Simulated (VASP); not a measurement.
Runs of VASP 6.6.1 on MgCu2. Symmetry: Fd-3m, No. 227, cubic system. The conventional cell has a = 6.944 Å, b = 6.944 Å, c = 6.944 Å, α = 90.00°, β = 90.00°, γ = 90.00°. Mg (site symmetry -43m) has 12 Cu at 2.88 Å and 4 Mg at 3.01 Å as nearest neighbours. Cu (site symmetry -3m) has 6 Cu at 2.46 Å as nearest neighbours. 

```tsv
level	k mesh	cutoff (eV)	smearing	gap on the mesh (eV)	pressure (GPa)
PBEsol	10 × 10 × 10	520	gaussian 0.5 eV	none	0.0
PBEsol	14 × 14 × 14	520	gaussian 0.1 eV	none	-0.2
PBEsol	10 × 10 × 10	700	gaussian 0.1 eV	none	-0.1
r2SCAN	10 × 10 × 10	520	gaussian 0.1 eV	none	(a)
PBEsol	10 × 10 × 10	900	gaussian 0.1 eV	none	0.0
```

Alike in all rows: task single point; potentials or basis VASP PAW PBE potentials, release 64 (Mg, Cu); no spin polarisation; cell as given.

Problem. Estimate the missing entries.

Solution. (a) 0.8.

Caveats: the PAW data sets were made with another functional, which shifts forces and pressure a little.

A gap of «none» marks a metal or a gap under the smearing width.

Wall time of the runs with 6 atoms in the input: PBEsol single point (4 runs), 62 s to 2.1 min each; r2SCAN single point, 5 min. They ran on one MPI rank of Intel Xeon 6975P-C (Granite Rapids). The times give a sense of scale, and aren't a controlled comparison. The hosts were shared with other jobs, which can slow a run.
